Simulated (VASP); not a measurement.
**CuTe under changes of volume**

One of the cells (22.900 Å³/atom); the others are scaled copies at fixed shape and fractional positions:

```
Te Cu
1.0
     3.17589    0.00000    0.00000
     0.00000    4.11910    0.00000
     0.00000    0.00000    7.00207
Te Cu
2 2
Direct
  0.50000 0.50000 0.77870
  0.00000 0.00000 0.22130
  0.50000 0.00000 0.54730
  0.00000 0.50000 0.45270
```

| Property | Result |
| --- | --- |
| Program | VASP 6.6.1 |
| Functional | PBE |
| Potentials or basis | VASP PAW PBE potentials, release 64 (Te, Cu) |
| Cutoff | 520 eV |
| k mesh | 8 × 7 × 4 |
| Occupations | fermi-dirac, width 0.05 eV |
| Spin | no spin polarisation |

```csv
volume (Å³/atom),energy over the lowest point (meV/atom),pressure (GPa),largest force (eV/Å)
21.104,33.28,6.5,0.650
21.553,?,?,?
22.002,7.41,2.8,0.224
22.900,0.00,-0.1,0.134
23.349,2.00,-1.3,0.291
23.798,7.24,-2.4,0.435
```

**Question.** What does the run at 21.553 Å³/atom give?

**Answer.** Energy over the lowest point 17.76 meV/atom; pressure 4.6 GPa; largest force 0.428 eV/Å.

Worked out: A Birch-Murnaghan fit of order 3 (a polynomial in V^(-2/3)) to the other rows has its minimum at 22.87 Å³/atom with B0 = V·E''(V) = 67 GPa and B' = 4.9 at fixed shape and positions, which overstates the stiffness. It gives 17.76 meV/atom at 21.553 Å³/atom, against the run's 17.76, and -dE/dV = 4.6 GPa, against 4.6.

Energies are extrapolated to zero smearing.

Caveats: this functional lacks dispersion, which binds the layers, so the pressure and a relaxed spacing across them are unreliable.

Time and hardware: 6 timed runs behind this (PBE equation of state; inputs of 4 atoms) took 2.3 to 3.5 min of wall time each (median 2.5 min), on one MPI rank of Intel Xeon Platinum 8259CL (Skylake/Cascade Lake). Launch command: `mpirun -np 1 vasp_std > vasp.out`. The hosts were shared with other jobs, which can slow a run.
